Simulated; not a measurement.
Two runs on LaSb

The cell is COD entry 1537613, as deposited and not checked against the literature; nothing was relaxed. The listed cell was then made from it by scaling, straining or moving an atom.

First run: DFT, PBE, PAW with the program's default frozen-core files, scalar-relativistic.

Command: `dft run input.yaml --threads 1 --pin off --max-ram 2048MiB --backend cpu --events-out ev --progress --plain --runs-dir out` The run took 9.1 s on 1 thread of Arm Neoverse V2, on a shared host, peak memory 0.47 GiB.

```yaml
crystal:
  lattice:
    - [0.0, 3.3119142565, 3.1152]
    - [3.3119142565, 0.0, 3.1152]
    - [3.3119142565, 3.3119142565, 0.0]
  atoms:
    - { symbol: La, position: [0.0, 0.0, 0.0] }
    - { symbol: Sb, position: [0.5, 0.5, 0.5] }
kpoints:
  mp_grid: { grid: [10, 10, 10] }
scf:
  occupations: { method: fermi_dirac, width: 0.05 }
hamiltonian:
  xc: pbe
  pseudopotentials: { kind: paw }
output:
  forces: true
  stress: true
  eigenvalues: true
  efg: { contact_densities: true }
```

Result: converged; pressure 2.07 GPa; no gap on the k mesh; 6 SCF iterations.

No spin–orbit coupling, which matters for the heavy atoms here.

The input is then changed:

```diff
@@ -10,5 +10,6 @@
   mp_grid: { grid: [10, 10, 10] }
 scf:
-  occupations: { method: fermi_dirac, width: 0.05 }
+  occupations: { method: tetrahedron_uncorrected }
+  initial_density: { chi_scale: 0.1 }
 hamiltonian:
   xc: pbe
@@ -19,3 +20,9 @@
   eigenvalues: true
   efg: { contact_densities: true }
+  write_density: true
+  write_potential: true
+  elf: true
+  volumetric_format: npy
+basis:
+  xc_grid: 1
```

(1) What does the second run give?

Results:

(1) It converged; energy at zero smearing +1.8 meV/atom from the first run; pressure 2.09 GPa; no gap on the k mesh; 8 SCF iterations.
